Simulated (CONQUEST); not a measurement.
# PbSe (Clausthalite) under changes of volume

One of the cells (28.671 Å³/atom); the others are scaled copies at fixed shape and fractional positions:

```xyz
4
Lattice="4.3284 0.0000 0.0000 0.0000 4.3284 0.0000 0.0000 0.0000 6.1213" Properties=species:S:1:pos:R:3 pbc="T T T"
Pb    0.0000    0.0000    0.0000
Pb    2.1642    2.1642    3.0606
Se    0.0000    0.0000    3.0606
Se    2.1642    2.1642    0.0000
```

- Program: CONQUEST 1.3
- Functional: PBE
- Potentials or basis: PseudoDojo NC PBE, DZ, grid of 48 × 48 × 60 points
- k mesh: 6 × 6 × 5
- Occupations: fermi-dirac, width 0.05 eV
- Spin: no spin polarisation

```tsv
volume (Å³/atom)	energy over the lowest point (meV/atom)	pressure (GPa)
26.951	95.87	8.7
27.524	?	?
28.097	44.23	5.7
28.671	26.74	4.2
29.244	13.96	3.0
29.818	5.15	1.9
30.391	0.00	0.9
```

Q: What does the run at 27.524 Å³/atom give?

A: Energy over the lowest point 67.41 meV/atom; pressure 7.3 GPa.

Worked out: A Birch-Murnaghan fit of order 3 (a polynomial in V^(-2/3)) to the other rows has its minimum at 31.11 Å³/atom, just outside them, with B0 = V·E''(V) = 40 GPa and B' = 6.5. It gives 67.02 meV/atom at 27.524 Å³/atom, against the run's 67.41, and -dE/dV = 7.2 GPa, against 7.3.

Energies are extrapolated to zero smearing.

Caveats: the atomic basis is small; the basis of atomic orbitals isn't converged, which shifts pressures, moduli and gaps; the run breaks the cell's symmetry a little (some runs).

Run times: 7 timed runs behind this (PBE equation of state) took 43 to 46 s of wall time each (median 44 s), on one thread of Intel Xeon Platinum 8259CL (Skylake/Cascade Lake). Launch command: `Conquest`. The hosts were shared with other jobs.
